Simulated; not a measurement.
## Relaxation path: Te$_{2}$Au

DFT, PBE, PAW with the program's default frozen-core files, scalar-relativistic; a Γ-centred 10×10×7 k mesh, Fermi–Dirac smearing of 0.05 eV, no spin polarisation. The run relaxes cell and atoms at a target pressure of 0 GPa.

Command: `dft run input.yaml --threads 1 --pin off --max-ram 3072MiB --backend cpu --events-out ev --progress --plain --runs-dir out` It took 3.8 min on 1 thread of Arm Neoverse V1 (shared host), peak memory 0.61 GiB.

```yaml
crystal:
  lattice:
    - [3.59735, -2.2073, 0.0]
    - [3.59735, 2.2073, 0.0]
    - [-0.0033627501, 0.0, 5.0702988849]
  atoms:
    - { symbol: Te, position: [0.68935, 0.68935, 0.28833] }
    - { symbol: Te, position: [0.31065, 0.31065, 0.71167] }
    - { symbol: Au, position: [0.0, 0.0, 0.0] }
kpoints:
  mp_grid: { grid: [10, 10, 7] }
scf:
  occupations: { method: fermi_dirac, width: 0.05 }
hamiltonian:
  xc: pbe
  pseudopotentials: { kind: paw }
output:
  forces: true
  stress: true
relax:
  f_tol: 0.005
  max_steps: 50
  cell: {}
```

Each step lists its free energy a cell above the last geometry, the pressure, the cell vectors (Å), and Cartesian positions (Å) with forces (eV/Å).

The first step:

```
step 1  dF = 43.91 meV  P = 1.37 GPa
  cell 3.5974 -2.2073 0.0000  3.5974 2.2073 0.0000  -0.0034 0.0000 5.0703
  Te 4.9587 0.0000 1.4619   -0.1789 0.0000 0.1953
  Te 2.2326 0.0000 3.6084   0.1789 0.0000 -0.1953
  Au 0.0000 0.0000 0.0000   0.0000 0.0000 0.0000
```

Spin–orbit coupling is left out, which matters for the heavy atoms.

Task: Where does the relaxation end, and by which steps?

Result: After 9 geometries, with conventional a, b, c = 7.327, 4.239, 5.170 Å, at 26.761 Å³/atom (-0.29 % against the start) in space group C2/m, with a shortest distance of 2.799 Å. The further steps:
```
step 2  dF = 19.69 meV  P = -0.89 GPa
  cell 3.7159 -2.1668 -0.0261  3.7159 2.1668 -0.0261  -0.0402 0.0000 5.1502
  Te 5.1428 0.0000 1.4603   -0.0210 0.0000 -0.1154
  Te 2.2489 0.0000 3.6378   0.0210 0.0000 0.1154
  Au 0.0000 0.0000 0.0000   0.0000 0.0000 0.0000
step 3  dF = 9.82 meV  P = -0.34 GPa
  cell 3.6986 -2.1509 0.0007  3.6986 2.1509 0.0007  -0.0024 0.0000 5.1517
  Te 5.1082 0.0000 1.4953   -0.0517 0.0000 -0.0408
  Te 2.2866 0.0000 3.6578   0.0517 0.0000 0.0408
  Au 0.0000 0.0000 0.0000   0.0000 0.0000 0.0000
step 4  dF = 5.25 meV  P = -0.73 GPa
  cell 3.6926 -2.1234 0.0191  3.6926 2.1234 0.0191  0.0234 0.0000 5.2158
  Te 5.0509 0.0000 1.5243   0.0027 0.0000 0.0577
  Te 2.3577 0.0000 3.7296   -0.0027 0.0000 -0.0577
  Au 0.0000 0.0000 0.0000   0.0000 0.0000 0.0000
step 5  dF = 2.42 meV  P = 0.25 GPa
  cell 3.6627 -2.1030 0.0255  3.6627 2.1030 0.0255  0.0325 0.0000 5.2058
  Te 4.9914 0.0000 1.5467   -0.0137 0.0000 -0.0104
  Te 2.3665 0.0000 3.7101   0.0137 0.0000 0.0104
  Au 0.0000 0.0000 0.0000   0.0000 0.0000 0.0000
step 6  dF = 1.48 meV  P = 0.25 GPa
  cell 3.6766 -2.1011 0.0188  3.6766 2.1011 0.0188  0.0231 0.0000 5.1750
  Te 4.9777 0.0000 1.5216   0.0038 0.0000 0.0206
  Te 2.3987 0.0000 3.6911   -0.0038 0.0000 -0.0206
  Au 0.0000 0.0000 0.0000   0.0000 0.0000 0.0000
step 7  dF = 0.16 meV  P = -0.09 GPa
  cell 3.6718 -2.1208 0.0039  3.6718 2.1208 0.0039  0.0021 0.0000 5.1614
  Te 4.9755 0.0000 1.4982   0.0022 0.0000 -0.0069
  Te 2.3703 0.0000 3.6710   -0.0022 0.0000 0.0069
  Au 0.0000 0.0000 0.0000   0.0000 0.0000 0.0000
step 8  dF = 0.13 meV  P = 0.06 GPa
  cell 3.6633 -2.1203 -0.0010  3.6633 2.1203 -0.0010  -0.0048 0.0000 5.1720
  Te 4.9709 0.0000 1.4923   -0.0101 0.0000 0.0168
  Te 2.3509 0.0000 3.6777   0.0101 0.0000 -0.0168
  Au 0.0000 0.0000 0.0000   0.0000 0.0000 0.0000
step 9  dF = 0.00 meV  P = 0.01 GPa
  cell 3.6633 -2.1195 -0.0002  3.6633 2.1195 -0.0002  -0.0037 0.0000 5.1702
  Te 4.9606 0.0000 1.4944   0.0002 0.0000 0.0023
  Te 2.3622 0.0000 3.6755   -0.0002 0.0000 -0.0023
  Au 0.0000 0.0000 0.0000   0.0000 0.0000 0.0000
step 10  dF = 0.03 meV  P = 0.01 GPa  (same geometry on a basis chosen anew; earlier energies don't compare to the last digit)
  cell 3.6633 -2.1195 -0.0002  3.6633 2.1195 -0.0002  -0.0037 0.0000 5.1702
  Te 4.9606 0.0000 1.4944   0.0003 0.0000 0.0024
  Te 2.3622 0.0000 3.6755   -0.0003 0.0000 -0.0024
  Au 0.0000 0.0000 0.0000   0.0000 0.0000 0.0000
```
